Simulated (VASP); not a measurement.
# Cu2O (Cuprite) (Pn-3m) in VASP: notebook

The runs below take Cu2O (Cuprite) through relaxation of cell and atoms, with BEEF-vdW, vdW-DF-cx.

All numbers are computed with VASP 6.6.1; they aren't measurements. Logs are shortened: lines on timing, memory, paths and dates and some standing lists are left out, and cuts for length are marked.

**1. The structure**

Symmetry: Pn-3m, No. 224, cubic system. Conventional cell: a = 4.260 Å, b = 4.260 Å, c = 4.260 Å, α = 90.00°, β = 90.00°, γ = 90.00°. Cu (site symmetry -3m) has 2 O at 1.84 Å as nearest neighbours. O (site symmetry -43m) has 4 Cu at 1.84 Å as nearest neighbours.

**2. Relaxation of cell and atoms, BEEF-vdW**

File INCAR:

```
PREC = Accurate
ENCUT = 600
EDIFF = 1E-7
ISMEAR = -1
SIGMA = 0.05
LREAL = False
LASPH = True
NELM = 80
ALGO = Normal
ISIF = 3
LWAVE = False
LCHARG = False
GGA = BF
LUSE_VDW = True
ZAB_VDW = -1.8867
IBRION = 2
NSW = 60
EDIFFG = -0.01
```

File KPOINTS:

```
regular mesh
0
Gamma
  6 6 6
```

File POSCAR:

```
Cu2O
1.0
    4.2600000000      0.0000000000      0.0000000000
    0.0000000000      4.2600000000      0.0000000000
    0.0000000000      0.0000000000      4.2600000000
Cu O
4 2
Direct
    0.7500000000      0.2500000000      0.7500000000
    0.7500000000      0.7500000000      0.2500000000
    0.2500000000      0.7500000000      0.7500000000
    0.2500000000      0.2500000000      0.2500000000
    0.5000000000      0.5000000000      0.5000000000
    0.0000000000      0.0000000000      0.0000000000
```

Potentials or basis: VASP PAW PBE potentials, release 64 (Cu, O).

On the command line:

```sh
cat potpaw_PBE.64/Cu/POTCAR potpaw_PBE.64/O/POTCAR > POTCAR
mpirun -np 1 vasp_std > vasp.out
```

OUTCAR:

```text
PREC = Accurate
   ENCUT = 600
   EDIFF = 1E-7
   ISMEAR = -1
   LREAL = False
   LASPH = True
   NELM = 80
   ISIF = 3
   GGA = BF
   IBRION = 2
   NSW = 60
   EDIFFG = -0.01

 ion  position               nearest neighbor table
   1  0.750  0.250  0.750-   5 1.84   6 1.84
   2  0.750  0.750  0.250-   5 1.84   6 1.84
   3  0.250  0.750  0.750-   5 1.84   6 1.84
   4  0.250  0.250  0.250-   5 1.84   6 1.84
   5  0.500  0.500  0.500-   1 1.84   2 1.84   3 1.84   4 1.84
   6  0.000  0.000  0.000-   1 1.84   2 1.84   3 1.84   4 1.84

  LATTYP: Found a simple cubic cell.
 ALAT       =     4.2600000000

  Lattice vectors:

 A1 = (   4.2600000000,   0.0000000000,   0.0000000000)
 A2 = (   0.0000000000,   4.2600000000,   0.0000000000)
 A3 = (   0.0000000000,   0.0000000000,   4.2600000000)

Analysis of symmetry for initial positions (statically):
=====================================================================
 Subroutine PRICEL returns:
 Original cell was already a primitive cell.

 Routine SETGRP: Setting up the symmetry group for a
 simple cubic supercell.

 Subroutine GETGRP returns: Found 48 space group operations
 (whereof 24 operations were pure point group operations)
 out of a pool of 48 trial point group operations.

The static configuration has the point symmetry T_d .
 The point group associated with its full space group is O_h .

Analysis of symmetry for dynamics (positions and initial velocities):
=====================================================================
 Subroutine PRICEL returns:
 Original cell was already a primitive cell.

 Routine SETGRP: Setting up the symmetry group for a
 simple cubic supercell.

 Subroutine GETGRP returns: Found 48 space group operations
 (whereof 24 operations were pure point group operations)
 out of a pool of 48 trial point group operations.

The dynamic configuration has the point symmetry T_d .
 The point group associated with its full space group is O_h .

 Subroutine INISYM returns: Found 48 space group operations
 (whereof 24 operations are pure point group operations),
 and found     1 'primitive' translations

----------------------------------------------------------------------------------------

                                     Primitive cell

  volume of cell :      77.3088

  direct lattice vectors                    reciprocal lattice vectors
     4.260000000  0.000000000  0.000000000     0.234741784  0.000000000  0.000000000
     0.000000000  4.260000000  0.000000000     0.000000000  0.234741784  0.000000000
     0.000000000  0.000000000  4.260000000     0.000000000  0.000000000  0.234741784

  length of vectors
     4.260000000  4.260000000  4.260000000     0.234741784  0.234741784  0.234741784

  position of ions in fractional coordinates (direct lattice)
     0.750000000  0.250000000  0.750000000
     0.750000000  0.750000000  0.250000000
     0.250000000  0.750000000  0.750000000
     0.250000000  0.250000000  0.250000000
     0.500000000  0.500000000  0.500000000
     0.000000000  0.000000000  0.000000000

  ion indices of the primitive-cell ions
   primitive index   ion index
                 1           1
                 2           2
                 3           3
                 4           4
                 5           5
                 6           6

----------------------------------------------------------------------------------------

 KPOINTS: regular mesh

Automatic generation of k-mesh.
 Grid dimensions read from file:
 generate k-points for:    6    6    6

 Generating k-lattice:

  Cartesian coordinates                     Fractional coordinates (reciprocal lattice)
     0.039123631  0.000000000  0.000000000     0.166666667  0.000000000  0.000000000
     0.000000000  0.039123631  0.000000000     0.000000000  0.166666667  0.000000000
     0.000000000  0.000000000  0.039123631     0.000000000  0.000000000  0.166666667

  Length of vectors
     0.039123631  0.039123631  0.039123631

  Shift w.r.t. Gamma in fractional coordinates (k-lattice)
     0.000000000  0.000000000  0.000000000

 Subroutine IBZKPT returns following result:
 ===========================================

 Found     20 irreducible k-points:

 Following reciprocal coordinates:
            Coordinates               Weight
  0.000000  0.000000  0.000000      1.000000
  0.166667  0.000000  0.000000      6.000000
  0.333333  0.000000  0.000000      6.000000
  0.500000  0.000000  0.000000      3.000000
  0.166667  0.166667  0.000000     12.000000
  0.333333  0.166667  0.000000     24.000000
[... 12 lines left out ...]
  0.500000  0.500000  0.333333      6.000000
  0.500000  0.500000  0.500000      1.000000
   k-points           NKPTS =     20   k-points in BZ     NKDIM =     20   number of bands    NBANDS=     33
   number of dos      NEDOS =    301   number of ions     NIONS =      6
   total plane-waves  NPLWV =  46656
   dimension x,y,z NGX =    36 NGY =   36 NGZ =   36
   dimension x,y,z NGXF=    72 NGYF=   72 NGZF=   72
   ions per type =               4   2
   NGX,Y,Z   is equivalent  to a cutoff of  14.05, 14.05, 14.05 a.u.
   NGXF,Y,Z  is equivalent  to a cutoff of  28.10, 28.10, 28.10 a.u.
 SYSTEM =  unknown system
   PREC   = accura    normal or accurate (medium, high low for compatibility)
   ISTART =      0    job   : 0-new  1-cont  2-samecut
   ICHARG =      2    charge: 1-file 2-atom 10-const
   ISPIN  =      1    spin polarized calculation?
   LNONCOLLINEAR =      F non collinear calculations
   LSORBIT =      F    spin-orbit coupling
   LASPH  =      T    aspherical Exc in radial PAW
   ENCUT  =  600.0 eV  44.10 Ry    6.64 a.u.   8.51  8.51  8.51*2*pi/ulx,y,z
   NELM   =     80;   NELMIN=  2; NELMDL= -5     # of ELM steps
   EDIFF  = 0.1E-06   stopping-criterion for ELM
   LREAL  =      F    real-space projection
   EDIFFG = -.1E-01   stopping-criterion for IOM
   NSW    =     60    number of steps for IOM
   IBRION =      2    ionic relax: 0-MD 1-quasi-New 2-CG
   NFREE  =      1    steps in history (QN), initial steepest desc. (CG)
   ISIF   =      3    stress and relaxation
   ISYM   =      2    0-nonsym 1-usesym 2-fastsym
   POTIM  = 0.5000    time-step for ionic-motion
   TEBEG  =    0.0;   TEEND  =   0.0 temperature during run
   PSTRESS=    0.0 pullay stress
   NELECT =      56.0000    total number of electrons
   NUPDOWN=      -1.0000    fix difference up-down
   EMIN   =  10.00;   EMAX   =-10.00  energy-range for DOS
   EFERMI =   0.00;   METHOD = LEGACY
   ISMEAR =    -1;   SIGMA  =   0.05  broadening in eV -4-tet -1-fermi 0-gaus
   EFERMI_NEDOS =   21; number of points for ismear=-14 and -15
   IALGO  =     38    algorithm
   IMIX   =      4    mixing-type and parameters
     AMIX     =   0.40;   BMIX     =  1.00
     AMIX_MAG =   1.60;   BMIX_MAG =  1.00
  volume/ion in A,a.u.               =      12.88        86.95
  Fermi-wavevector in a.u.,A,eV,Ry     =   1.470261  2.778391 29.411289  2.161669
  Thomas-Fermi vector in A             =   2.585540
   LORBIT       =      0    0 simple, 1 ext, 2 COOP (PROOUT), +10 PAW based schemes
   GGA     = BF    functional components
   LHFCALC =     F    Hartree Fock is set to
   AEXX    =    0.0000 exact exchange contribution
   IVDW_NL    =     1    kernel type
   BPARAM     = 6.3000
   IVDW    =     0    specifies the selected vdW correction
   LEPSILON=     F    determine dielectric tensor
   LRPA    =     F    only Hartree local field effects (RPA)
 conjugate gradient relaxation of ions
 non-spin polarized calculation
  energy-cutoff  :      600.00
  volume of cell :       77.31
 maximum number of plane-waves:      2601
 NGX is ok and might be reduce to    36
   NGX = 17   NGY = 17   NGZ = 17

--------------------------------------- Ionic step        1  -------------------------------------------

 number of electron      55.9999977 magnetization

 Free energy of the ion-electron system (eV)
  ---------------------------------------------------
  ext. energy  EPLUGINS =         0.00000000
  ---------------------------------------------------
  free energy    TOTEN  =       -11.87633860 eV

  energy without entropy =      -11.87629825  energy(sigma->0) =      -11.87631842

 E-fermi :   4.8463     XC(G=0): -11.0540

 val. band max:        4.4863065946   @ k =   0.0000   0.0000   0.0000
 cond. band min:       5.1080239387   @ k =   0.0000   0.0000   0.0000
 fundamental gap:      0.6217173441
 Fermi energy:         4.8463250052

 k-point     1 :       0.0000    0.0000    0.0000
  band No.  band energies     occupation
      1     -15.6319      2.00000
      2     -14.9233      2.00000
      3      -2.5740      2.00000
      4      -2.5740      2.00000
      5      -2.5740      2.00000
      6      -0.2328      2.00000
[... 784 lines left out ...]
  FREE ENERGIE OF THE ION-ELECTRON SYSTEM (eV)
  ---------------------------------------------------
  free  energy   TOTEN  =       -11.9829622092 eV

  energy  without entropy=      -11.9827631090  energy(sigma->0) =      -11.98286266

Total vdW correction in eV:     10.7735455

--------------------------------------- Ionic step        3  -------------------------------------------

 number of electron      55.9999958 magnetization

 Free energy of the ion-electron system (eV)
  ---------------------------------------------------
  ext. energy  EPLUGINS =         0.00000000
  ---------------------------------------------------
  free energy    TOTEN  =       -11.99568884 eV

  energy without entropy =      -11.99555186  energy(sigma->0) =      -11.99562035

 E-fermi :   4.0675     XC(G=0): -10.6950

 val. band max:        3.7720025539   @ k =   0.0000   0.0000   0.0000
 cond. band min:       4.2582204018   @ k =   0.0000   0.0000   0.0000
 fundamental gap:      0.4862178479
 Fermi energy:         4.0674723579

 k-point     1 :       0.0000    0.0000    0.0000
  band No.  band energies     occupation
      1     -15.8209      2.00000
      2     -15.2266      2.00000
      3      -2.7393      2.00000
      4      -2.7393      2.00000
      5      -2.7393      2.00000
      6      -0.5475      2.00000
[... 731 lines left out ...]
 POSITION                                       TOTAL-FORCE (eV/Angst)
 -----------------------------------------------------------------------------------
      3.26592      1.08864      3.26592        -0.000000      0.000000     -0.000000
      3.26592      3.26592      1.08864         0.000000      0.000000     -0.000000
      1.08864      3.26592      3.26592         0.000000     -0.000000      0.000000
      1.08864      1.08864      1.08864        -0.000000     -0.000000      0.000000
      2.17728      2.17728      2.17728         0.000000     -0.000000      0.000000
      0.00000      0.00000      0.00000         0.000000     -0.000000     -0.000000
 -----------------------------------------------------------------------------------
    total drift:                                0.000000      0.000000      0.000000

  FREE ENERGIE OF THE ION-ELECTRON SYSTEM (eV)
  ---------------------------------------------------
  free  energy   TOTEN  =       -11.9956888399 eV

  energy  without entropy=      -11.9955518577  energy(sigma->0) =      -11.99562035

Total vdW correction in eV:     10.7134841

 reached required accuracy - stopping structural energy minimisation
```

Run time: 6.7 min. Hardware: 1 thread of Intel Xeon Platinum 8375C at 2.90GHz (Ice Lake), shared host; peak memory 0.5 GiB.

What came out:

```
Free energy                            : -11.9957 eV
Relaxed volume                         : 13.76 Å³/atom
Relaxed cell                           : a = 4.355 Å, b = 4.355 Å, c = 4.355 Å, α = 90.00°, β = 90.00°, γ = 90.00°
Space group after relaxing (to 0.05 Å) : Pn-3m (No. 224)
Energy gained by relaxing              : 19.9 meV/atom
Ionic steps                            : 3
Pressure after relaxing                : 0.0 GPa
Band gap on the k mesh                 : 0.49 eV, direct
```

Step by step:
```tsv
step	energy change (eV)	largest force (eV/Å)	pressure (GPa)	volume (Å³)
1	0.0000	0.0000	7.71	77.31
2	-0.1066	0.0000	-2.12	84.46
3	-0.1194	0.0000	0.01	82.57
```

Final structure:
```
Cu O
1.0
     4.35457    0.00000    0.00000
     0.00000    4.35457    0.00000
     0.00000    0.00000    4.35457
Cu O
4 2
Direct
  0.75000 0.25000 0.75000
  0.75000 0.75000 0.25000
  0.25000 0.75000 0.75000
  0.25000 0.25000 0.25000
  0.50000 0.50000 0.50000
  0.00000 0.00000 0.00000
```

Levels at points of the mesh, in eV from the valence-band top:
```
           k point  band 24  band 25  band 26  band 27  band 28  band 29  band 30  band 31  band 32  band 33
(0.00, 0.00, 0.00)    -1.45    -1.45     0.00     0.00     0.00     0.49     1.71     1.71     7.67     7.67
(0.50, 0.00, 0.00)    -1.55    -1.08    -1.08    -0.34    -0.34     2.23     2.23     4.46     4.46     7.17
(0.50, 0.50, 0.00)    -1.33    -1.09    -1.09    -0.58    -0.58     2.07     2.07     3.86     3.86     6.80
(0.50, 0.50, 0.50)    -1.50    -0.92    -0.52    -0.52    -0.52     2.78     2.78     2.78     4.78     4.78
```

Caveat: the PAW data sets were made with another functional, which shifts forces and pressure a little. A k mesh can miss the band edges.

**3. Relaxation of cell and atoms, vdW-DF-cx**

File INCAR:

```
SYSTEM = Cu2O
AGGAC = 0.0
ALGO = Fast
EDIFF = 1E-6
EDIFFG = -0.01
ENCUT = 600
GGA = CX
IBRION = 2
ISIF = 3
ISMEAR = -1
LASPH = .TRUE.
LCHARG = .FALSE.
LREAL = .FALSE.
LUSE_VDW = .TRUE.
LWAVE = .FALSE.
NELM = 100
NSW = 60
PREC = Accurate
SIGMA = 0.05
```

File KPOINTS:

```
k-points
0
G
  6 6 6
  0 0 0
```

POSCAR is that of step 2.

Potentials or basis: VASP PAW PBE potentials, release 64 (Cu, O).

On the command line:

```sh
cat potpaw_PBE.64/Cu/POTCAR potpaw_PBE.64/O/POTCAR > POTCAR
mpirun -np 1 vasp_std > vasp.out
```

OUTCAR:

```text
SYSTEM = Cu2O
   EDIFF = 1E-6
   EDIFFG = -0.01
   ENCUT = 600
   GGA = CX
   IBRION = 2
   ISIF = 3
   ISMEAR = -1
   LASPH = .TRUE.
   LREAL = .FALSE.
   NELM = 100
   NSW = 60
   PREC = Accurate

 ion  position               nearest neighbor table
   1  0.750  0.250  0.750-   5 1.84   6 1.84
   2  0.750  0.750  0.250-   5 1.84   6 1.84
   3  0.250  0.750  0.750-   5 1.84   6 1.84
   4  0.250  0.250  0.250-   5 1.84   6 1.84
   5  0.500  0.500  0.500-   1 1.84   2 1.84   3 1.84   4 1.84
   6  0.000  0.000  0.000-   1 1.84   2 1.84   3 1.84   4 1.84

  LATTYP: Found a simple cubic cell.
 ALAT       =     4.2600000000

  Lattice vectors:

 A1 = (   4.2600000000,   0.0000000000,   0.0000000000)
[... 190 lines left out ...]

  FORCE on cell =-STRESS in cart. coord.  units (eV):
  Direction    XX          YY          ZZ          XY          YZ          ZX
  --------------------------------------------------------------------------------------
  -------------------------------------------------------------------------------------
  Total       -0.4189685     -0.4189685     -0.4189685     -0.0000000     -0.0000000      0.0000000
  in kB       -8.6828678     -8.6828678     -8.6828678     -0.0000000     -0.0000000      0.0000000
  external PRESSURE =      -8.6828678 kB  Pullay stress =       0.0000000 kB
[... 71 lines left out ...]
--------------------------------------- Ionic step        3  -------------------------------------------

 number of electron      55.9999987 magnetization

 Free energy of the ion-electron system (eV)
  ---------------------------------------------------
  ext. energy  EPLUGINS =         0.00000000
  ---------------------------------------------------
  free energy    TOTEN  =       -13.16282687 eV

  energy without entropy =      -13.16276923  energy(sigma->0) =      -13.16279805

 E-fermi :   5.0150     XC(G=0): -11.2361

 val. band max:        4.6780959937   @ k =   0.0000   0.0000   0.0000
 cond. band min:       5.2561692278   @ k =   0.0000   0.0000   0.0000
 fundamental gap:      0.5780732341
 Fermi energy:         5.0150497853

 k-point     1 :       0.0000    0.0000    0.0000
  band No.  band energies     occupation
      1     -15.4323      2.00000
      2     -14.6693      2.00000
      3      -2.6185      2.00000
      4      -2.6185      2.00000
      5      -2.6185      2.00000
      6      -0.2342      2.00000
[... 746 lines left out ...]
  energy  without entropy=      -13.1627692347  energy(sigma->0) =      -13.16279805

Total vdW correction in eV:     11.3050187

 reached required accuracy - stopping structural energy minimisation
```

CONTCAR:

```text
Cu2O
   1.00000000000000
     4.2497531877989845    0.0000000000000000    0.0000000000000000
    -0.0000000000000000    4.2497531877989845   -0.0000000000000000
     0.0000000000000000   -0.0000000000000000    4.2497531877989845
  Cu              O
     4     2
Direct
     0.7500000000000000    0.2500000000000000    0.7500000000000000
     0.7500000000000000    0.7500000000000000    0.2500000000000000
     0.2500000000000000    0.7500000000000000    0.7500000000000000
     0.2500000000000000    0.2500000000000000    0.2500000000000000
     0.5000000000000000    0.5000000000000000    0.5000000000000000
     0.0000000000000000    0.0000000000000000    0.0000000000000000

  0.00000000E+00  0.00000000E+00  0.00000000E+00
  0.00000000E+00  0.00000000E+00  0.00000000E+00
  0.00000000E+00  0.00000000E+00  0.00000000E+00
  0.00000000E+00  0.00000000E+00  0.00000000E+00
  0.00000000E+00  0.00000000E+00  0.00000000E+00
  0.00000000E+00  0.00000000E+00  0.00000000E+00
```

It took 6.6 min on 1 thread of Intel Xeon Platinum 8375C at 2.90GHz (Ice Lake), shared host; peak memory 0.5 GiB.

What came out:

- Free energy: -13.1628 eV
- Relaxed volume: 12.79 Å³/atom
- Relaxed cell: a = 4.250 Å, b = 4.250 Å, c = 4.250 Å, α = 90.00°, β = 90.00°, γ = 90.00°
- Space group after relaxing (to 0.05 Å): Pn-3m (No. 224)
- Energy gained by relaxing: 0.3 meV/atom
- Ionic steps: 3
- Pressure after relaxing: 0.0 GPa
- Band gap on the k mesh: 0.58 eV, direct

The path:
```csv
step,energy change (eV),largest force (eV/Å),pressure (GPa),volume (Å³)
1,0.0000,0.0000,-0.87,77.31
2,-0.0013,0.0000,0.35,76.53
3,-0.0015,0.0000,0.01,76.75
```

Final structure:
```xyz
6
Lattice="4.2498 0.0000 0.0000 0.0000 4.2498 0.0000 0.0000 0.0000 4.2498" Properties=species:S:1:pos:R:3 pbc="T T T"
Cu    3.1873    1.0624    3.1873
Cu    3.1873    3.1873    1.0624
Cu    1.0624    3.1873    3.1873
Cu    1.0624    1.0624    1.0624
O     2.1249    2.1249    2.1249
O     0.0000    0.0000    0.0000
```

Levels at points of the mesh, in eV from the valence-band top:
```tsv
k point	band 26	band 27	band 28	band 29	band 30	band 31
(0.00, 0.00, 0.00)	0.00	0.00	0.00	0.58	1.23	1.23
(0.50, 0.00, 0.00)	-1.20	-0.40	-0.40	2.31	2.31	4.24
(0.50, 0.50, 0.00)	-1.21	-0.66	-0.66	1.94	1.94	3.89
(0.50, 0.50, 0.50)	-0.58	-0.58	-0.58	2.46	2.46	2.46
```

Caveat: the PAW data sets were made with another functional, which shifts forces and pressure a little.
